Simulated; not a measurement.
# LuAl2Ge2 (P-3m1): other levels of theory at one geometry

The task here is to estimate one member of a computed series from the others.

Computed with an electronic-structure code (DFT at several levels, plane waves, PAW, unless a step's input says otherwise).

1 further run of the same task is left out (set aside as unsound or not needed).

## The starting structure

It takes space group P-3m1 (No. 164, trigonal). The conventional cell has a = 4.281 Å, b = 4.281 Å, c = 6.440 Å, α = 90.00°, β = 90.00°, γ = 120.00°. Lu (site symmetry -3m) has 6 Ge at 2.96 Å and 6 Al at 3.34 Å as nearest neighbours. Around Al (site symmetry 3m) lie 4 Ge at 2.55 to 2.57 Å. Ge (site symmetry 3m) has 4 Al at 2.55 to 2.57 Å as nearest neighbours.

As a file:

```
Lu Al Ge
1.0
     4.28139    0.00000    0.00000
    -2.14069    3.70779    0.00000
     0.00000    0.00000    6.43962
Lu Al Ge
1 2 2
Direct
  0.00000 0.00000 0.00000
  0.33333 0.66667 0.65093
  0.66667 0.33333 0.34907
  0.33333 0.66667 0.25151
  0.66667 0.33333 0.74849
```

This cell comes from an earlier session at PBE: 20.445 Å³/atom at 0.01 GPa, on a 8×8×4 mesh, a metal on this mesh.

Levels to run: PBE+SOC; r²SCAN; PBEsol; LDA. Hardware: 4 threads of AMD EPYC 9R45 (Zen 5), shared host.

Set-up of the first run:

File input.yaml:

```yaml
crystal:
  lattice:
    - [4.281388164, 0.0, 0.0]
    - [-2.140694082, 3.7077909135, 0.0]
    - [0.0, 0.0, 6.439622628]
  atoms:
    - { symbol: Lu, position: [0.0, 0.0, 0.0] }
    - { symbol: Al, position: [0.3333333333, 0.6666666667, 0.6509284961] }
    - { symbol: Al, position: [0.6666666667, 0.3333333333, 0.3490715039] }
    - { symbol: Ge, position: [0.3333333333, 0.6666666667, 0.2515100745] }
    - { symbol: Ge, position: [0.6666666667, 0.3333333333, 0.7484899255] }
basis:
  ecutwfc: 420
  ecutrho_ratio: 4
kpoints:
  mp_grid: { grid: [8, 8, 4] }
hamiltonian:
  xc: pbe
scf:
  occupations: { method: gaussian, width: 0.05 }
output:
  forces: true
  stress: true
  eigenvalues: true
  populations: true
  hubbard: { sites: [{ species: Lu, l: f }] }
  dos: { projected: true, de: 0.02 }
  write_density: true
  write_potential: true
  elf: true
  volumetric_format: npy
magnetization:
  noncollinear: true
  spin_orbit: true
```

Run with:

```bash
> dft run input.yaml --threads 4 --pin off --max-ram 8192MiB --backend cpu --events-out ev --progress --plain --runs-dir out
```

Among the steps run: PBE+SOC; r²SCAN; PBEsol; LDA.

One table of the session follows, with a row left open; its other results are not shown here.

```
  level  pressure (GPa)
    PBE             0.0
    LDA            -5.0
 PBEsol            -2.7
PBE+SOC               ?
 r²SCAN            -1.9
```

Estimate the missing values for PBE+SOC.

The run gave: pressure (GPa): -0.1. In the column «pressure (GPa)» it lies between r²SCAN (-1.9) and PBE (0.0).

The pressure runs from -5.0 GPa (LDA) to 0.0 GPa (PBE); a negative pressure means that level wants a smaller cell, a positive one a larger cell. Total energies of different levels have different zeros and can't be compared.

Wall times with 5 atoms in the input: LDA single point, 0.95 s; PBEsol single point, 0.98 s; r2SCAN single point, 2.1 s; PBE single point with spin-orbit coupling, 6.5 s; PBE single point, 11 s. They ran on 4 threads of AMD EPYC 9R45 (Zen 5). This isn't a like-for-like benchmark. The machines were shared with other jobs. The program was a development build.
